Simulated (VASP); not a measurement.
Runs of VASP 6.6.1 on NbRu3. It takes space group Pm-3m (No. 221, cubic). The conventional cell has a = 3.885 Å, b = 3.885 Å, c = 3.885 Å, α = 90.00°, β = 90.00°, γ = 90.00°. Ru (site symmetry 4/mmm) has 8 Ru at 2.75 Å and 4 Nb at 2.75 Å as nearest neighbours. Around Nb (site symmetry m-3m) lie 12 Ru at 2.75 Å. The cell comes from a database or a generator and needn't be the stable form of this composition.

```csv
level,U,gap on the mesh (eV),pressure (GPa),relaxed volume (Å³/atom)
r2SCAN+U,"Nb d U = 2 eV, Ru d U = 2 eV",none,0.0,14.57
r2SCAN+U,"Nb d U = 3 eV, Ru d U = 3 eV",none,0.0,14.57
r2SCAN+U,"Nb d U = 4 eV, Ru d U = 4 eV",none,0.0,14.57
r2SCAN+U,"Nb d U = 5 eV, Ru d U = 5 eV",none,0.0,14.58
r2SCAN+U,"Nb d U = 6 eV, Ru d U = 6 eV",none,0.0,14.77
r2SCAN,-,none,0.0,14.57
r2SCAN+U,"Nb d U = 8 eV, Ru d U = 8 eV",none,-0.1,(a)
```

Alike in all rows: task relaxation of cell and atoms; potentials or basis VASP PAW PBE potentials, release 64 (Ru_pv, Nb_sv); no spin polarisation; cell relaxed; k mesh 5 × 5 × 5; cutoff (eV) 600; smearing fermi-dirac 0.05 eV.

Q: Estimate the missing entries.

A: (a) 14.96.

Caveats: the PAW data sets were made with another functional, which shifts forces and pressure a little; U without spin polarisation on a metal has little footing (some runs); the U is typed as a test and isn't derived for this compound (some runs).

A k mesh can miss the band edges, and the runs leave out spin-orbit coupling on Nb, Ru.

A gap of «none» marks a metal or a gap under the smearing width.

Wall-clock times with 4 atoms in the input: r2SCAN+U cell relaxation (6 runs), 3.1 to 5 min each; r2SCAN cell relaxation, 3.9 min. They ran on one MPI rank of Intel Xeon Platinum 8488C (Sapphire Rapids). Launch command: `mpirun -np 1 vasp_std > vasp.out`. Each time covers all that its run computed. The hosts were shared with other jobs, which can slow a run.
